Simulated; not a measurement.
Level of theory: DFT PBE, scalar-relativistic, plane waves, PAW. All cells share a 420 eV cutoff and Γ-centred k meshes spaced at most about 0.3 Å⁻¹ (about 0.25 or finer for metals, 2π included). Spin is collinear.

Each guess is relaxed in cell and atoms at zero pressure, on a coarse mesh first where it starts far from rest and then on a converged one. The steps can't lower the symmetry of the start, but it can rise. Energies are static (0 K, no zero-point motion).

Two unrelaxed guesses for MnGa4:

A. (collinear spin from parallel moments)

```
Mn Ga
1.0
     4.04138    0.00000    0.00000
    -2.02069    3.49994    0.00000
     0.00000    0.00000    6.15211
Mn Ga
1 4
Direct
  0.00000 0.00000 0.00000
  0.00000 0.00000 0.50000
  0.50000 0.00000 0.50000
  0.00000 0.50000 0.50000
  0.50000 0.50000 0.50000
```

B. (collinear spin from parallel moments)

```
Mn Ga
1.0
     4.71339    0.00000    0.00000
     0.00000    4.71339    0.00000
     0.00000    0.00000    4.30233
Mn Ga
1 4
Direct
  0.00000 0.00000 0.00000
  0.78191 0.50000 0.00000
  0.21809 0.50000 0.00000
  0.50000 0.78191 0.00000
  0.50000 0.21809 0.00000
```

Question: Where do they end, and which end is lower?

Answer: B ends lower, by 152 meV/atom. A: P6/mmm at 17.4 Å³/atom → P6/mmm at 25.9 Å³/atom; B: P4/mmm at 19.1 Å³/atom → P4/mmm at 20.7 Å³/atom. Counting all near atoms (those within 1.25 times the shortest distance at each site; a plus sign parts nearer from farther groups; a slash parts the counts of unlike sites), the end of A has Mn 2, Ga 6/2+6 and the end of B has Mn 2+8, Ga 3+2. End of A. Conventional cell: a = 5.523 Å, c = 4.910 Å. Around Mn lie 2 Ga at 2.46 Å; around Ga on a site of symmetry 6/mmm lie 2 Mn at 2.46 Å and 6 Ga at 2.76 Å; Ga on a site of symmetry mmm is surrounded by 6 Ga at 2.76 Å. End of B. Conventional cell: a = 6.034 Å, c = 2.839 Å. Around Mn lie 2 Mn at 2.84 Å and 8 Ga at 3.25 Å; Ga is surrounded by 3 Ga at 2.44–2.54 Å, 2 Ga at 2.84 Å and 2 Mn at 3.25 Å.

Ends held by symmetry can be saddle points. Neither end is the lowest form computed: that has space group Im-3m (No. 229), is reached from a Materials Project cell and lies 0.58 eV/atom below the better end. Even the lowest of the cells shown lies +0.42 eV/atom against the elements. Another magnetic order may lie lower. Some types were kept out of the candidates beforehand, so the set may lack a known form.
